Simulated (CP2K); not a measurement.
Runs of CP2K 2026.2 on TiSi. Symmetry: Amm2, No. 38, orthorhombic system. Conventional cell: a = 3.799 Å, b = 3.613 Å, c = 4.279 Å, α = 90.00°, β = 90.00°, γ = 90.00°. Around Ti (site symmetry mm2) lie 8 Si at 2.62 to 2.90 Å and 4 Ti at 2.80 Å. Around Si (site symmetry mm2) lie 8 Ti at 2.62 to 2.90 Å and 4 Si at 2.80 Å. The cell comes from a database or a generator and needn't be the stable form of this composition.

```tsv
level	potentials or basis	smearing	EPS_DEFAULT	NGRIDS	points a segment of the path (NPOINTS)	bands added on the path	gap on the mesh (eV)	pressure (GPa)	largest force (eV/Å)
SCAN	POTENTIAL_UZH Ti GTH-SCAN-q12, Si GTH-SCAN-q4; TZVP-MOLOPT-SCAN-GTH basis	fermi-dirac 0.01 eV	1.0E-10	4	8	6	none	-0.1	-
TASK	POTENTIAL_UZH Ti GTH-SCAN-q12, Si GTH-SCAN-q4; TZVP-MOLOPT-SCAN-GTH basis	fermi-dirac 0.01 eV	1.0E-9	4	10	4	none	(a)	(b)
r2SCAN	POTENTIAL_UZH Ti GTH-SCAN-q12, Si GTH-SCAN-q4; TZVP-MOLOPT-SCAN-GTH basis	fermi-dirac 0.0259 eV	1.0E-9	4	10	2	none	-1.7	0.05
TB-mBJ	POTENTIAL_UZH Ti GTH-PBE-q12, Si GTH-PBE-q4; TZVP-MOLOPT-PBE-GTH basis	fermi-dirac 0.1 eV	1.0E-9	5	6	2	none	-	-
```

Alike in all rows: task band structure; no spin polarisation; cell as given; k mesh 7 × 10 × 10.

Problem. Fill in the values left out.

Solution. (a) 3.5; (b) 0.04.

Caveats: the basis of atomic orbitals isn't converged, which shifts pressures, moduli and gaps; the potentials were made for another functional, which shifts forces and pressure (some runs); the forces don't sum to zero, a sign of grid noise (some runs); this is a model potential without an energy functional, so only levels have meaning (some runs).

A gap of «none» marks a metal or a gap under the smearing width.

Wall times with 2 atoms in the input: TASK band structure, 3.1 min; r2SCAN band structure, 3.3 min; SCAN band structure, 4.1 min; TB-mBJ band structure, 7.7 min. They ran on one thread of Intel Xeon Platinum 8488C (Sapphire Rapids). Launch command: `OMP_NUM_THREADS=1 cp2k.psmp -i tisi_bands.inp -o tisi_bands.out`. The times give a sense of scale, and aren't a controlled comparison. The hosts were shared with other jobs.
